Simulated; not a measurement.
Input and command of a calculation (plane waves; scalar-relativistic PAW potentials unless the input names others):

```yaml
crystal:
  lattice:
    - [3.8454929876, 0.0, 0.0]
    - [-1.9227464938, 3.3302946173, 0.0]
    - [0.0, 0.0, 12.6106666232]
  atoms:
    - { symbol: Zn, position: [0.3162545186, 0.6666666667, 0.0026098951] }
    - { symbol: Zn, position: [0.3504121481, 0.6666666667, 0.5026098951] }
    - { symbol: Zn, position: [0.6676675161, 0.3333333333, 0.2526098951] }
    - { symbol: Zn, position: [0.6656658173, 0.3333333333, 0.7526098951] }
    - { symbol: S, position: [0.3333333333, 0.6666666667, 0.1898901049] }
    - { symbol: S, position: [0.3333333333, 0.6666666667, 0.6898901049] }
    - { symbol: S, position: [0.6276599644, 0.3333333333, 0.4398901049] }
    - { symbol: S, position: [0.7056733689, 0.3333333333, 0.9398901049] }
basis:
  ecutwfc: 420
kpoints:
  mp_grid: { grid: [12, 12, 2] }
hamiltonian:
  xc: pbe
scf:
  occupations: { method: fixed }
  max_iter: 80
output:
  forces: true
  eigenvalues: true
  stress: true
```

```bash
dft run input.yaml --threads 2 --pin off --max-ram 5120MiB --backend cpu --events-out ev --progress --plain --runs-dir out
```

Abridged log:
```
Pseudopotentials: kind: paw
Pseudopotential: Zn, paw, valence charge 12, recommended cutoff 420 eV (normal)
Pseudopotential: S, paw, valence charge 6, recommended cutoff 420 eV (normal)
Functional definition: PBE
Crystal: 8 atoms, lattice volume = 161.500 Å³
Basis set: ecut = 420 eV, 3151 PW (Γ), exchange–correlation on 54×54×180 points (8 copies of the dense FFT grid, shifted against one another)
Bands: 44, of which v1, the nominal top of the filled ones, is band 36 counted from 1 (35 counted from 0)
Symmetry: 2 space group operations
Space group: Cc (ITA 9), of the structure as read, at distance tolerance 5.4e-5 Å
k-points: 86 of 288 (time reversal used)
Initial density: superposition of atomic densities (neutral atoms: chi_scale 0, normalization atom), corrected by the library's trained network
Initial wavefunctions: pseudopotential atomic-orbital guess
Functional: x = pbe(κ = 0.804, μ = 0.21951497), c = pbe(β = 0.06672455)
SCF iter   1: F=—  HF=-16890.647352 eV  |F-HF|=—  |Δ(HF+E_count)|=         —  Δρ=5.95e-4  dr2=6.48e-4  ethr=1.77e-3  ⟨swp⟩=5.3  Hψ=14033  notcnv=0  defer=420
SCF iter   2: F=—  HF=-16890.647464 eV  |F-HF|=—  |Δ(HF+E_count)|=   1.12e-4  Δρ=3.88e-4  dr2=2.22e-4  ethr=9.00e-7  ⟨swp⟩=2.9  Hψ=8369  notcnv=0  defer=516
SCF iter   3: F=—  HF=-16890.647690 eV  |F-HF|=—  |Δ(HF+E_count)|=   2.26e-4  Δρ=2.64e-4  dr2=5.39e-5  ethr=3.09e-7  ⟨swp⟩=2.0  Hψ=6744  notcnv=0  defer=421
automatic band count: iteration 3 solves 43 bands in place of 44: the levels show a gap, and the empty bands left out lie too high to hold charge; the band table lists the bands solved (type scf.n_extra_bands for more)
SCF iter   4: F=—  HF=-16890.647543 eV  |F-HF|=—  |Δ(HF+E_count)|=   1.47e-4  Δρ=6.66e-5  dr2=7.13e-6  ethr=7.48e-8  ⟨swp⟩=2.0  Hψ=6264  notcnv=0  defer=276
SCF iter   5: F=—  HF=-16890.647544 eV  |F-HF|=—  |Δ(HF+E_count)|=   1.44e-6  Δρ=2.86e-5  dr2=1.63e-6  ethr=9.90e-9  ⟨swp⟩=2.2  Hψ=4826  notcnv=0  defer=277
SCF iter   6: F=—  HF=-16890.647546 eV  |F-HF|=—  |Δ(HF+E_count)|=   1.45e-6  Δρ=1.41e-5  dr2=3.71e-7  ethr=2.27e-9  ⟨swp⟩=2.3  Hψ=5495  notcnv=0  defer=279
SCF iter   7: F=-16890.647546 eV  HF=-16890.647546 eV  |F-HF|=2.04e-9  |Δ(HF+E_count)|=   3.99e-7  Δρ=5.42e-6  dr2=4.03e-8  ethr=1.39e-10  ⟨swp⟩=10.8  Hψ=19231  notcnv=0
SCF 1 converged in 7 iterations: F = -16890.647546 eV  dr2 = 4.03e-8
SCF converged after 7 iterations
Free energy (F): -16890.647546 eV
Harris-Foulkes:  -16890.647546 eV  (|F-HF|=2.04e-9)
Internal energy: -16890.647546 eV  (E = F + TS)
E sigma→0 (E₀):  -16890.647546 eV
Fermi energy:    5.530371 eV
--- Forces (eV/Å), atoms counted from 1 ---
  atom   1  Zn     1.19000021     0.41822901     0.26501023
  atom   2  Zn    -1.19000021     0.41822901     0.26501023
  atom   3  Zn    -0.06397812     0.00391271     0.01931258
  atom   4  Zn     0.06397812     0.00391271     0.01931258
  atom   5  S      0.00022502     0.01375930    -0.00204361
  atom   6  S     -0.00022502     0.01375930    -0.00204361
  atom   7  S      1.32112025    -0.43589873    -0.28228790
  atom   8  S     -1.32112025    -0.43589873    -0.28228790
--- Stress (GPa, compression-positive) ---
        1.502571       0.000000       0.000000
        0.000000       0.558154       0.635705
        0.000000       0.635705       0.288201
  P = ⅓ Tr σ = 0.7830 GPa (7.830 kbar)
```

One setting here is unusual or wrong in general: fixed occupations typed without regard to the gap (scf.occupations: {"method": "gaussian", "width": 0.05} → {"method": "fixed"}). For this cell it did little harm to the result: the run converged in 7 SCF iterations (reference: 7) with an energy at zero smearing within 0.01 meV/atom of the reference's, pressure 0.78 GPa, largest force 1.420 eV/Å, gap on the mesh 2.06 eV. A reference run from the same start on usual settings converged with pressure 0.78 GPa, largest force 1.420 eV/Å, gap on the mesh 2.06 eV.

It took 56 s on 2 threads of AMD EPYC (Zen 3), with other jobs on the host, peak memory 0.69 GiB.